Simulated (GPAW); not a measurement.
Here is a GPAW 26.7.0 calculation.

File run.py:

```python
from ase import Atoms
from ase.eos import EquationOfState
from ase.io import Trajectory
from ase.units import GPa
from gpaw import GPAW, PW

atoms = Atoms(['La', 'Ti', 'O', 'O', 'O'],
              cell=[[3.92, 0.0, 0.0],
                    [0.0, 3.92, 0.0],
                    [0.0, 0.0, 3.92]],
              scaled_positions=[[0.0, 0.0, 0.0],
                                [0.5, 0.5, 0.5],
                                [0.5, 0.0, 0.5],
                                [0.0, 0.5, 0.5],
                                [0.5, 0.5, 0.0]],
              pbc=True)

traj = Trajectory('eos.traj', 'w')
volumes, energies = [], []
for x in [0.94, 0.96, 0.98, 1.0, 1.02, 1.04, 1.06]:
    a = atoms.copy()
    a.set_cell(atoms.cell * x**(1 / 3), scale_atoms=True)
    calc = GPAW(mode=PW(800),
                xc='LDA',
                kpts={'size': (7, 7, 7), 'gamma': True},
                occupations={'name': 'fermi-dirac', 'width': 0.05},
                nbands=41,
                convergence={'density': 1e-05, 'energy': 1e-05},
                maxiter=150,
                txt=f'eos-{x:.2f}.txt')
    a.calc = calc
    energies.append(a.get_potential_energy(force_consistent=True))
    volumes.append(a.get_volume())
    p = -a.get_stress()[:3].mean() / GPa
    calc.write(f'eos-{x:.2f}.gpw')
    traj.write(a)
    print(f'{x:.2f} {volumes[-1]:10.4f} A^3 {energies[-1]:14.6f} eV {p:9.3f} GPa', flush=True)

v0, e0, B = EquationOfState(volumes, energies, eos='birchmurnaghan').fit()
print(f'V0 = {v0:.4f} A^3, E0 = {e0:.6f} eV, B0 = {B / GPa:.2f} GPa')
```

Potentials or basis: the program's PAW data sets (release 1.2.1) made for this functional, pw.

Command:

```bash
$ OMP_NUM_THREADS=1 python run.py
```

What does it give for the equilibrium volume?

11.67 Å³/atom.

What does it give for the pressure derivative of the bulk modulus?

4.5.

Energy against volume, from the lowest point:
| volume (Å³/atom) | energy (meV/atom) |
| --- | --- |
| 11.324 | 6.77 |
| 11.565 | 0.00 |
| 11.806 | 0.32 |
| 12.047 | 6.94 |
| 12.288 | 19.23 |
| 12.529 | 36.54 |
| 12.770 | 58.39 |

Caveat: one-centre terms of the f shell are cut off. Zero-point motion and thermal expansion aren't in these numbers.

The LDA equation of state behind this (5 atoms in its input) took 4 min of wall time on one thread of Intel Xeon 6975P-C (Granite Rapids). The host was shared, so the time is rough.
